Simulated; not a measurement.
# SnPb2O4: properties at the relaxed cell

An exercise on one series of results from a longer session: the logs are not shown, and one member is left open.

Computed with an electronic-structure code (DFT PBE, scalar-relativistic, plane waves, PAW, unless a step's input says otherwise).

## The structure to begin with

Symmetry: P4_2/mbc, No. 135, tetragonal system. The conventional cell has a = 8.925 Å, b = 8.925 Å, c = 6.474 Å, α = 90.00°, β = 90.00°, γ = 90.00°. Sn (site symmetry 222) has 6 O at 2.08 to 2.13 Å as nearest neighbours. Pb (site symmetry m) has 3 O at 2.23 to 2.36 Å as nearest neighbours. O (site symmetry m) is surrounded by 2 Sn at 2.13 Å and 1 Pb at 2.36 Å. Around O (site symmetry 2) lie 1 Sn at 2.08 Å and 2 Pb at 2.23 Å.

As a file:

```xyz
28
Lattice="8.9248 0.0000 0.0000 0.0000 8.9248 0.0000 0.0000 0.0000 6.4743" Properties=species:S:1:pos:R:3 pbc="T T T"
Sn    0.0000    4.4624    4.8557
Sn    4.4624    0.0000    1.6186
Sn    0.0000    4.4624    1.6186
Sn    4.4624    0.0000    4.8557
Pb    3.1837    5.9266    0.0000
Pb    5.7412    2.9982    0.0000
Pb    1.2788    1.4642    0.0000
Pb    7.6461    7.4606    0.0000
Pb    7.4606    1.2788    3.2371
Pb    1.4642    7.6461    3.2371
Pb    5.9266    5.7412    3.2371
Pb    2.9982    3.1837    3.2371
O     3.3634    0.8536    3.2371
O     5.5615    8.0713    3.2371
O     1.0991    5.3160    3.2371
O     7.8258    3.6088    3.2371
O     3.6088    1.0991    0.0000
O     5.3160    7.8258    0.0000
O     0.8536    5.5615    0.0000
O     8.0713    3.3634    0.0000
O     1.4702    2.9923    4.8557
O     7.4547    5.9326    4.8557
O     2.9923    7.4547    1.6186
O     5.9326    1.4702    1.6186
O     2.9923    7.4547    4.8557
O     5.9326    1.4702    4.8557
O     1.4702    2.9923    1.6186
O     7.4547    5.9326    1.6186
```

It goes back to an entry of the Materials Project.

This cell was relaxed beforehand with the same method: volume 18.42 Å³/atom, gap on the mesh 2.09 eV.

Set-up of the first run:

File input.yaml:

```yaml
crystal:
  lattice:
    - [8.9248419082, 0.0, 0.0]
    - [0.0, 8.9248419082, 0.0]
    - [0.0, 0.0, 6.4742585737]
  atoms:
    - { symbol: Sn, position: [0.0, 0.5, 0.75] }
    - { symbol: Sn, position: [0.5, 0.0, 0.25] }
    - { symbol: Sn, position: [0.0, 0.5, 0.25] }
    - { symbol: Sn, position: [0.5, 0.0, 0.75] }
    - { symbol: Pb, position: [0.3567181502, 0.6640601775, 0.0] }
    - { symbol: Pb, position: [0.6432818498, 0.3359398225, 0.0] }
    - { symbol: Pb, position: [0.1432818498, 0.1640601775, 0.0] }
    - { symbol: Pb, position: [0.8567181502, 0.8359398225, 0.0] }
    - { symbol: Pb, position: [0.8359398225, 0.1432818498, 0.5] }
    - { symbol: Pb, position: [0.1640601775, 0.8567181502, 0.5] }
    - { symbol: Pb, position: [0.6640601775, 0.6432818498, 0.5] }
    - { symbol: Pb, position: [0.3359398225, 0.3567181502, 0.5] }
    - { symbol: O, position: [0.376853596, 0.0956419839, 0.5] }
    - { symbol: O, position: [0.623146404, 0.9043580161, 0.5] }
    - { symbol: O, position: [0.123146404, 0.5956419839, 0.5] }
    - { symbol: O, position: [0.876853596, 0.4043580161, 0.5] }
    - { symbol: O, position: [0.4043580161, 0.123146404, 0.0] }
    - { symbol: O, position: [0.5956419839, 0.876853596, 0.0] }
    - { symbol: O, position: [0.0956419839, 0.623146404, 0.0] }
    - { symbol: O, position: [0.9043580161, 0.376853596, 0.0] }
    - { symbol: O, position: [0.164727334, 0.335272666, 0.75] }
    - { symbol: O, position: [0.835272666, 0.664727334, 0.75] }
    - { symbol: O, position: [0.335272666, 0.835272666, 0.25] }
    - { symbol: O, position: [0.664727334, 0.164727334, 0.25] }
    - { symbol: O, position: [0.335272666, 0.835272666, 0.75] }
    - { symbol: O, position: [0.664727334, 0.164727334, 0.75] }
    - { symbol: O, position: [0.164727334, 0.335272666, 0.25] }
    - { symbol: O, position: [0.835272666, 0.664727334, 0.25] }
basis:
  ecutwfc: 420
kpoints:
  mp_grid: { grid: [4, 4, 4] }
hamiltonian:
  xc: pbesol
scf:
  occupations: { method: gaussian, width: 0.02 }
output:
  forces: true
  stress: true
  eigenvalues: true
relax:
  adjacent_minimum: "off"
  f_tol: 0.005
  max_steps: 50
  cell: { stress_tol: 0.05 }
```

On the command line:

```
$ dft run input.yaml --threads 8 --pin off --max-ram 22528MiB --backend cpu --events-out ev --progress --plain --runs-dir out
```

Steps of the session up to this table: Relaxing with PBEsol; Relaxing with PBE+D3(BJ); The cell under LDA; The cell under r2SCAN.

One of the session's tables, all rows but one given; the rest of the session is left out.

It belongs to the step «Relaxed cells side by side». 

```
functional  a (Å)  b (Å)  c (Å)  volume (Å³/atom)  gap on the mesh (eV)
       PBE  8.925  8.925  6.474             18.42                  2.09
    PBEsol  8.754  8.754  6.380             17.46                  2.12
PBE+D3(BJ)  8.800  8.800  6.421             17.76                  2.13
       LDA      ?      ?      ?                 ?                     ?
    r2SCAN  8.806  8.806  6.347             17.58                  2.69
```

Q: Estimate the row for LDA from the others.

**Answer.** a (Å): 8.637; b (Å): 8.637; c (Å): 6.314; volume (Å³/atom): 16.82; gap on the mesh (eV): 2.19. In the column «a (Å)» it is the lowest.

Wall times with 28 atoms in the input, where recorded: PBE+D3(BJ) cell relaxation, 2.5 min; PBE cell relaxation, 2.5 min; PBEsol cell relaxation, 2.5 min; LDA cell relaxation, 2.7 min; r2SCAN cell relaxation, 3 min. They ran on 8 threads of Intel Xeon Platinum 8559C (Emerald Rapids). The times give a sense of scale, and aren't a controlled comparison. The hosts were shared, so the times are rough. The program was a development build.
